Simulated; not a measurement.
LaC2:

```
La C
1.0
    -1.96700    1.96700    3.28600
     1.96700   -1.96700    3.28600
     1.96700    1.96700   -3.28600
La C
1 2
Direct
  0.00000 0.00000 0.00000
  0.59700 0.59700 0.00000
  0.40300 0.40300 0.00000
```

Program: an electronic-structure code. Alike in all runs: task band structure; potentials or basis built-in PAW; no spin polarisation; cell as given; k mesh 10 × 10 × 10; smearing fermi-dirac 0.05 eV.

Q: Order these runs on this cell by their pressure, lowest first.
A. level BLYP; cutoff (eV) 420
B. level PBEsol; cutoff (eV) 420
C. level r2SCAN; cutoff (eV) 500
D. level LDA; cutoff (eV) 420

A: D (-3.8 GPa), B (-1.1 GPa), C (1.8 GPa), A (6.0 GPa).

Caveats: the PAW data sets come from PBE, with cores solved anew for the run's functional, which leaves a small shift of forces and pressure; the magnetic or orbital state may not be the lowest (some runs); the potentials were made for another functional, which shifts forces and pressure (some runs).

Not every run made on this cell is shown here.

Timing: 4 timed runs behind this (inputs of 3 atoms) needed 1.5 to 9 s of wall time each, on 2 threads of various AMD EPYC and Intel Xeon processors. For example: PBEsol band structure, 1.5 s; r2SCAN band structure, 9 s. This isn't a like-for-like benchmark. The hosts were shared, and the program was a development build.
